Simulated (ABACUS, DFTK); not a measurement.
This is a calculation of MnI2 for ABACUS 3.10.1. 

INPUT

```
INPUT_PARAMETERS
suffix              MnI2
calculation         scf
basis_type          pw
pseudo_dir          ./
symmetry            1
dft_functional      pbesol
ecutwfc             97
pseudo_rcut         7
nspin               2
nbands              21
ks_solver           dav
smearing_method     fd
smearing_sigma      0.00367493
scf_thr             1e-08
scf_nmax            100
mixing_type         broyden
mixing_beta         0.4
cal_force           1
cal_stress          1
kpar                4
```

File STRU:

```
ATOMIC_SPECIES
I 126.9045 I.upf
Mn 54.9380 Mn.upf

LATTICE_CONSTANT
1.8897261246

LATTICE_VECTORS
4.1600000000 0.0000000000 0.0000000000
-2.0800000000 3.6026656797 0.0000000000
0.0000000000 0.0000000000 6.8200000000

ATOMIC_POSITIONS
Direct

I
0.0
2
0.6666666667 0.3333333333 0.7500000000 1 1 1 mag 0
0.3333333333 0.6666666667 0.2500000000 1 1 1 mag 0

Mn
0.0
1
0.0000000000 0.0000000000 0.0000000000 1 1 1 mag 4
```

KPT

```
K_POINTS
0
Gamma
7 7 4 0 0 0
```

Potentials or basis: PseudoDojo NC SR 0.4.1 PBEsol standard, plane waves.

Run with:

```console
$ OMP_NUM_THREADS=1 mpirun -np 4 abacus > log
```

Question: What does the same run look like in DFTK 0.8.2? Potentials or basis there: PseudoDojo SR PBEsol 0.4.1 standard (PBEsol), cutoff 1306 eV.

Answer: As run (cutoffs and basis follow the program's own potentials, and thresholds, step limits or extra output files can differ):

File run.jl:

```julia
using DFTK
using PseudoPotentialData
using Unitful, UnitfulAtomic
using LinearAlgebra, Printf
include("save.jl")
disable_threading()

# lattice vectors are the columns
lattice = austrip(1u"Å") * [          4.16          -2.08            0.0;
                      0.0   3.6026656797            0.0;
                      0.0            0.0           6.82]
symbols   = [:I, :I, :Mn]
positions = [[0.6666666667, 0.3333333333, 0.75],
             [0.3333333333, 0.6666666667, 0.25],
             [0.0, 0.0, 0.0]]
pseudopotentials = PseudoFamily("dojo.nc.sr.pbesol.v0_4_1.standard.upf")
elements = Dict(s => ElementPsp(s, pseudopotentials) for s in unique(symbols))
atoms    = [elements[s] for s in symbols]
magnetic_moments = [0.0, 0.0, 4.0]

build_model(lattice, positions; symmetries=true) =
    model_DFT(lattice, atoms, positions;
              functionals=PBEsol(),
              magnetic_moments,
              spin_polarization=:collinear,
              temperature=austrip(0.05u"eV"),
              smearing=Smearing.FermiDirac(),
              symmetries)
Ecut  = 48.0  # hartree
kgrid = [7, 7, 4]
tol   = 1e-6
to_GPa = ustrip(uconvert(u"GPa", 1u"hartree/bohr^3"))

model = build_model(lattice, positions)
basis = PlaneWaveBasis(model; Ecut, kgrid)
display(basis)
scfres = self_consistent_field(basis;
                               tol,
                               ρ=guess_density(basis, magnetic_moments),
                               nbandsalg=AdaptiveBands(model; n_bands_converge=21))
display(scfres.energies)
@printf "Fermi level: %.6f eV\n" ustrip(auconvert(u"eV", something(scfres.εF, NaN)))
forces = compute_forces_cart(scfres)
println("Forces (eV/Å)")
for (s, f) in zip(symbols, forces)
    @printf "%-3s %12.6f %12.6f %12.6f\n" s ustrip.(auconvert.(u"eV/Å", f))...
end
stress = compute_stresses_cart(scfres)
println("Stress (GPa)")
display(round.(stress * to_GPa; digits=4))
@printf "Total moment: %.4f μB\n" sum(spin_density(scfres.ρ)) * scfres.basis.dvol
println("Levels at the first k-point (eV): ", round.(ustrip.(auconvert.(u"eV", scfres.eigenvalues[1][1:scfres.n_bands_converge])); digits=4))
save_scf!(scfres; forces, stress)
```

Potentials or basis: dojo.nc.sr.pbesol.v0_4_1.standard.upf (PBEsol).

Launch:

```console
$ julia --threads=1 run.jl  # save.jl only writes the numbers to a file and isn't shown; printed stress counts tension as positive
```

Both were run:

|  | ABACUS | DFTK |
| --- | --- | --- |
| Pressure | -2.4 GPa | -2.4 GPa |
| Largest force | 0.510 eV/Å | 0.510 eV/Å |
| Net moment | 5.00 μB per cell | 5.00 μB per cell |
| Absolute moment | 5.00 μB per cell | 5.00 μB per cell |

The magnetic state is the one that the start led to; the real crystal's order can differ.

Pressure is positive in compression.

Wall-clock times with 3 atoms in the input: PBEsol single point in ABACUS, 48 s on 4 MPI ranks of Intel Xeon 6975P-C (Granite Rapids). Each time covers all that its run computed. The hosts were shared with other jobs, which can slow a run.
